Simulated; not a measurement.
YNiC2 (Amm2); total moment held at 2.8 μB.

```
CELL_PARAMETERS angstrom
3.61052 0.00000 0.00000
0.00000 2.24280 2.99123
0.00000 -2.24280 2.99123
ATOMIC_POSITIONS crystal
Y 0.00000 0.00314 0.00314
Ni 0.50000 0.61343 0.61343
C 0.50000 0.45584 0.15059
C 0.50000 0.15059 0.45584
```

The geometry is a structure from the Materials Project, held fixed and not relaxed.

Functional, mesh and filling: LDA, 9×9×9 k mesh, Fermi–Dirac smearing of 0.1 eV. PAW means the program on its default frozen-core files. Site moments are integrated in spheres about the atoms. Start moments (μB): Y1 1.4, Ni2 1.4.

The self-consistent cycle went as follows.

```tsv
iteration	Harris–Foulkes energy less the last (meV)	density residual (eV)	M (μB)	∫|m| (μB)
1	-802.963	8.7e+00	2.8000	2.8000
2	-300.538	2.6e+00	2.8000	2.8000
3	-35.857	5.6e-01	2.8000	2.8000
4	-17.224	2.1e-01	2.8000	2.8000
5	-2.774	1.6e-02	2.8000	2.8000
6	-0.337	4.6e-03	2.8000	2.8000
7	-0.138	9.7e-04	2.8000	2.8000
8	-0.006	6.8e-05	2.8000	2.8000
9	0.000	2.0e-06	2.8000	2.8000
10	0.000	1.6e-07	2.8000	2.8000
11	0.000	8.5e-09	2.8000	2.8000
```

Site moments (μB): Y1 0.31, Ni2 1.04, C3 0.15, C4 0.15. Cell moment 2.80 μB.

The PAW files were made with PBE; the program remakes their cores once for the run's functional and then keeps them frozen. The runs typed with the search for lower states off end where their start leads. None of this fixes the real material's magnetic order: only patterns that fit the cell were computed, at zero temperature, with a functional that can overstate moments.

Time and hardware: the run behind this (4 atoms in its input) took 19 s (wall time) on 2 threads of Arm Neoverse V1, with a peak memory of 0.53 GiB. Launch command: `dft run input.yaml --threads 2 --pin off --max-ram 6144MiB --backend cpu --events-out ev --progress --plain --runs-dir out`. The host was shared, and the program was a development build.
